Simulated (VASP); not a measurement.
Set up this calculation in VASP 6.6.1, as the native input.

| Property | Result |
| --- | --- |
| Task | single point |
| Functional | PBE |
| Potentials or basis | VASP PAW PBE potentials, release 64 (Sc_sv, Al) |
| Cutoff | 520 eV |
| k mesh | 14 × 14 × 14 |
| Occupations | gaussian, width 0.15 eV |
| Spin | no spin polarisation |
| Dipole correction | no |
| Further INCAR settings | ALGO = Fast; EDIFF = 1e-06; NBANDS = 14 |

The structure of ScAl lies in POSCAR:

```
ScAl
1.0
    3.3703489700      0.0000000000      0.0000000000
    0.0000000000      3.3703489700      0.0000000000
    0.0000000000      0.0000000000      3.3703489700
Sc Al
1 1
Direct
    0.5000000000      0.5000000000      0.5000000000
    0.0000000000      0.0000000000      0.0000000000
```

The cell comes from a database or a generator and needn't be the stable form of this composition.

The input as run:

INCAR

```
ALGO = Fast
EDIFF = 1E-6
ENCUT = 520
GGA = PE
ISIF = 2
ISMEAR = 0
LASPH = T
LCHARG = F
LREAL = F
LWAVE = F
NBANDS = 14
NELM = 100
PREC = Accurate
SIGMA = 0.15
```

KPOINTS

```
k-points
0
Gamma
  14 14 14
```

Potentials or basis: VASP PAW PBE potentials, release 64 (Sc_sv, Al).

Run with:

```bash
$ cat potpaw_PBE.64/Sc_sv/POTCAR potpaw_PBE.64/Al/POTCAR > POTCAR
$ mpirun -np 1 vasp_std > vasp.out
```

It gave:

* Pressure: 0.7 GPa
* Band gap on the k mesh: none (metal or under the smearing width)

Run time: 83 s on 1 thread of AMD EPYC 7R43 64-Core Processor (Zen 3) (shared host), peak memory 0.16 GiB.
